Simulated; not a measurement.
# WCl4 (C2/m) at 2 levels of theory

One geometry, relaxed with PBE; plane waves with PAW potentials, scalar-relativistic. No spin polarisation. Gaps are the least over mesh and band path; pressure is positive in compression.

```
W Cl
1.0
     6.74909   -3.25356    0.15221
     6.74909    3.25356    0.15221
    -5.84513    0.00000    6.59326
W Cl
2 8
Direct
  0.79540 0.20460 0.00000
  0.20460 0.79540 0.00000
  0.34080 0.34080 0.84411
  0.80898 0.80898 0.81287
  0.76010 0.23570 0.73800
  0.23570 0.76010 0.73800
  0.76430 0.23990 0.26200
  0.23990 0.76430 0.26200
  0.19102 0.19102 0.18713
  0.65920 0.65920 0.15589
```

| level | cutoff (eV) | k mesh | gap (eV) | pressure (GPa) |
| --- | --- | --- | --- | --- |
| PBE | 420 | 8×8×6 | 0.34 | 0.0 |

Task: What comes out on the same cell with r2SCAN?

Result:
| level | cutoff (eV) | k mesh | gap (eV) | pressure (GPa) |
| --- | --- | --- | --- | --- |
| r2SCAN | 500 | 8×8×6 | 0.54 | -1.2 |

Spin-orbit coupling matters for the bands of heavy elements and is left out. The cell holds layers, chains or molecules and no dispersion correction was added, so their binding is poorly described.

It was relaxed from a Materials Project cell.

Wall time of the runs with 10 atoms in the input, where recorded: PBE cell relaxation, 2.5 min; PBE single point, 5.8 min; r2SCAN single point, 10 min. They ran on one thread of Intel Xeon 6975P-C (Granite Rapids). This isn't a like-for-like benchmark. The hosts were shared with other jobs. The program was a development build.
